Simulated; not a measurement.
The system is GdNi.

```xyz
4
Lattice="1.8890 -5.1825 0.0000 1.8890 5.1825 0.0000 0.0000 0.0000 4.2210" Properties=species:S:1:pos:R:3 pbc="T T T"
Gd    1.8890    3.7314    3.1658
Gd    1.8890   -3.7314    1.0553
Ni    1.8890    0.7463    3.1658
Ni    1.8890   -0.7463    1.0553
```

Base run:

- Program: an electronic-structure code
- Functional: r2SCAN
- Potentials or basis: all-electron LAPW, scalar-relativistic
- Cutoff: 262 eV (chosen from the basis error)
- Basis error allowed: 0.002 eV/atom
- k mesh: 8 × 8 × 6
- Occupations: fermi-dirac, width 0.05 eV
- Spin: collinear spin, ferromagnetic start
- Starting moments: [7.0, 7.0, 1.0, 1.0] μB

Its results: pressure -1.5 GPa; net moment 14.84 μB per cell; site moments Gd +7.22; Ni -0.16 μB; largest force 0.158 eV/Å.

The run is repeated on the same cell with these changes: functional from r2SCAN to LDA. What comes out?

Pressure -7.8 GPa; net moment 14.35 μB per cell; site moments Gd +7.00; Ni +0.00 μB; largest force 0.340 eV/Å.

Caveats: an open f shell can end in a state above the lowest; the starting moments weren't kept (some runs).

Wall times with 4 atoms in the input: LDA band structure, 89 s; r2SCAN band structure, 2 min. They ran on 4 threads of Arm Neoverse V2. The times give a sense of scale, and aren't a controlled comparison. The hosts were shared with other jobs. The program was a development build.
